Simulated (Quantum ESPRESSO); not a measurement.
YSb under changes of volume

One of the cells (29.647 Å³/atom); the others are scaled copies at fixed shape and fractional positions:

```xyz
2
Lattice="0.0000 3.0950 3.0950 3.0950 0.0000 3.0950 3.0950 3.0950 0.0000" Properties=species:S:1:pos:R:3 pbc="T T T"
Sb    0.0000    0.0000    0.0000
Y     3.0950    3.0950    3.0950
```

| Property | Result |
| --- | --- |
| Program | Quantum ESPRESSO 7.5 |
| Functional | PBEsol |
| Potentials or basis | GBRV 1.5 PBEsol |
| Cutoff | 612 eV |
| Density cutoff | 4898 eV |
| k mesh | 8 × 8 × 8 |
| Occupations | fermi-dirac, width 0.05 eV |
| Spin | no spin polarisation |

```csv
volume (Å³/atom),energy over the lowest point (meV/atom),pressure (GPa)
27.868,4.14,1.7
28.461,0.00,0.2
29.054,?,?
29.647,6.81,-2.3
30.240,16.83,-3.4
30.833,30.63,-4.4
31.426,47.89,-5.2
```

Problem. What does the run at 29.054 Å³/atom give?

Solution. Energy over the lowest point 1.05 meV/atom; pressure -1.1 GPa.

Worked out: A Birch-Murnaghan fit of order 3 (a polynomial in V^(-2/3)) to the other rows has its minimum at 28.63 Å³/atom with B0 = V·E''(V) = 66 GPa and B' = 4.0. It gives 1.06 meV/atom at 29.054 Å³/atom, against the run's 1.05, and -dE/dV = -0.9 GPa, against -1.1.

Energies are extrapolated to zero smearing.

Timing: 7 timed runs behind this (PBEsol single point; inputs of 2 atoms) needed 16 to 18 s of wall time each (median 16 s), on 2 MPI ranks of Arm Neoverse V1. Launch command: `OMP_NUM_THREADS=1 mpirun -n 2 pw.x -nk 2 -in pw.in > pw.out`. The hosts were shared with other jobs, which can slow a run.
